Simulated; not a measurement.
Computed with DFT, PBEsol, PAW with the program's default frozen-core files, scalar-relativistic.

Each compound is held at the geometry listed; prototypes and MP cells needn't be known phases (conventional cell, sites, settings):

YPt3: Pm-3m, a = 4.08 Å, b = 4.08 Å, c = 4.08 Å, α = 90.00°, β = 90.00°, γ = 90.00°; Y 1a (0.000 0.000 0.000), Pt 3c (0.000 0.500 0.500); COD 1538851, reported; 8×8×8 k mesh, smearing 0.08 eV, no spin
ZnPt3: Pm-3m, a = 3.89 Å, b = 3.89 Å, c = 3.89 Å, α = 90.00°, β = 90.00°, γ = 90.00°; Zn 1a (0.000 0.000 0.000), Pt 3c (0.000 0.500 0.500); COD 1522607, reported; 9×9×9 k mesh, smearing 0.03 eV, no spin
TiPt3: Pm-3m, a = 3.90 Å, b = 3.90 Å, c = 3.90 Å, α = 90.00°, β = 90.00°, γ = 90.00°; Ti 1a (0.000 0.000 0.000), Pt 3c (0.000 0.500 0.500); COD 1539263, reported, may be off; 9×9×9 k mesh, smearing 0.05 eV, no spin
ScPt3: Pm-3m, a = 3.95 Å, b = 3.95 Å, c = 3.95 Å, α = 90.00°, β = 90.00°, γ = 90.00°; Sc 1a (0.000 0.000 0.000), Pt 3c (0.000 0.500 0.500); COD 1523300, reported; 9×9×9 k mesh, smearing 0.03 eV, no spin

Semilocal functionals give too small gaps and can close them; gaps under 0.4 eV may also close off the mesh.

Spin–orbit coupling is left out, though it moves levels of the heavy atoms by tenths of an eV or more.

The table gives the Bader charge on Pt.

```json
{"compound": "YPt3 (Pm-3m)", "charge": "-0.56 e", "gap": "none"}
{"compound": "ZnPt3 (Pm-3m)", "charge": "?", "gap": "none"}
{"compound": "TiPt3 (Pm-3m)", "charge": "-0.53 e", "gap": "none"}
{"compound": "ScPt3 (Pm-3m)", "charge": "-0.54 e", "gap": "none"}
```

Problem. What belongs in the row "ZnPt3 (Pm-3m)", column "charge"?

Solution. -0.25 e.

Timing: 4 timed runs behind this (inputs of 4 atoms) took 18 to 31 s of wall time each, on one thread of various Arm Neoverse and Intel Xeon processors. Launch command: `dft run input.yaml --threads 1 --pin off --max-ram 4096MiB --backend cpu --events-out ev --progress --plain --runs-dir out`. The hosts were shared, so the times are rough. The program was a development build.
